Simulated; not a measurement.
This ScAl structure is the end of a relaxation. The cell was found from a structure generator's guess, not taken from experiment.

The calculation used DFT PBE, scalar-relativistic, plane waves, PAW. Cutoff 420 eV, Γ-centred mesh, Gaussian smearing, no spin polarisation.

```
CELL_PARAMETERS angstrom
4.80600 0.00000 0.00000
-2.40300 4.16212 0.00000
0.00000 0.00000 4.74699
ATOMIC_POSITIONS crystal
Sc 0.33333 0.66667 0.75000
Sc 0.66667 0.33333 0.25000
Al 0.00000 0.00000 0.25000
Al 0.00000 0.00000 0.75000
```

Energies over the elements count from the elements' standard structures at the same level, with no fitted energy shifts.

Question: Find its symmetry and describe it.

Answer: P6_3/mmc (No. 194). Conventional cell: a = 4.806 Å, c = 4.747 Å. Sc is surrounded by 3 Al at 2.77 Å, 6 Al at 3.65 Å and 6 Sc at 3.65 Å; around Al lie 2 Al at 2.37 Å and 3 Sc at 2.77 Å.

Question: What is its formation energy per atom?

Answer: +0.21 eV/atom. The separate elements lie lower, so it is unstable against them.

Question: Is it a metal?

Answer: Yes, bands cross the Fermi level on the 12×12×10 mesh.

The last run used a 12×12×10 mesh (in the run's order of axes) for its 4-atom cell and Gaussian smearing of 0.10 eV. A structure relaxed within its symmetry needn't be a true minimum. Another cell of ScAl relaxed alike, in Pm-3m (a Materials Project cell), lies 0.66 eV/atom lower, so this cell isn't the stable form at this level.

Wall-clock times, where recorded: PBE single point (2 runs, 4 atoms), 1.4 to 7.2 s each; PBE cell relaxation (3 runs, 2 to 4 atoms), 12 to 39 s each. They ran on one thread of Arm Neoverse V2. Launch command: `dft run input.yaml --threads 1 --pin off --max-ram 2560MiB --backend cpu --events-out ev --progress --plain --runs-dir out`. The times give a sense of scale, and aren't a controlled comparison. The hosts were shared, and the program was a development build.
